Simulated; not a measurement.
An input for the program (Pa):

Contents of input.yaml:

```yaml
crystal:
  lattice:
    - [-1.9625, 1.9625, 1.619]
    - [1.9625, -1.9625, 1.619]
    - [1.9625, 1.9625, -1.619]
  atoms:
    - { symbol: Pa, position: [0.0, 0.0, 0.0], spin: 0.501, spin_axis: [0.289, 0.289, 0.289] }
hamiltonian:
  xc: pbesol
  pseudopotentials: { kind: nc_fr, accuracy: stringent }
  hubbard: { sites: [{ species: Pa, l: f, u_eff: 3.0 }], double_counting: fll }
magnetization:
  noncollinear: true
  spin_orbit: true
kpoints:
  mp_grid: { grid: [11, 11, 11], shift: [0.5, 0.5, 0.5] }
  band_path:
    path:
      - [[0.0, 0.0, 0.0], [0.0, 0.0, 0.5], [-0.5, 0.5, 0.5], [0.0, 0.0, 0.0], [0.4201431133, 0.4201431133, -0.4201431133], [0.25, 0.25, 0.25], [0.0, 0.5, 0.0], [-0.4201431133, 0.5798568867, 0.4201431133], [-0.5, 0.5, 0.5]]
      - [[0.0, 0.0, 0.5], [0.25, 0.25, 0.25]]
    npoints: 14
scf:
  occupations: { method: tetrahedron }
  n_extra_bands: 6
output:
  forces: true
  stress: true
  fatbands: false
```

Potentials or basis: PseudoDojo stringent with own actinide files.

Command:

```sh
$ dft run input.yaml --threads 2 --pin off --max-ram 5120MiB --backend cpu --events-out ev --progress --plain --runs-dir out
```

**Question.** Does this run start?

**Answer.** The run stopped without a result. It printed:

Output:

```text
Error: no pseudopotential record for Pa at <dir> Nothing was run.
  By this build's list the table `kind: nc_fr`, `accuracy: stringent` of `hamiltonian.pseudopotentials` has no Pa in this build's library.
Fix: take Pa from another table that serves this run, or name a record of your own for Pa alone.
  `kind` and `accuracy`, with `source`, `level` and `core` left out, under `hamiltonian.pseudopotentials` apply to every element of the deck. For PBEsol this build's library has files of Pa, which may not all serve this run, under
    kind: nc_fr    accuracy: standard
  To change Pa alone, name a record of the deck's `kind` under `hamiltonian.pseudopotentials.paw`, as `Pa: <path>` (`python -m dft.pseudopotential add <file.upf> <file.paw>` makes one from a UPF file).
  `python` is the interpreter of the environment that holds the engine's wheel, or a checkout's `.venv/bin/python`.
```

Time and hardware: the PBEsol+U band structure with spin-orbit coupling behind this lasted 0.03 s of wall time on 2 threads of Arm Neoverse V2, with a peak memory of 0.064 GiB. The host was shared with other jobs. The program was a development build.
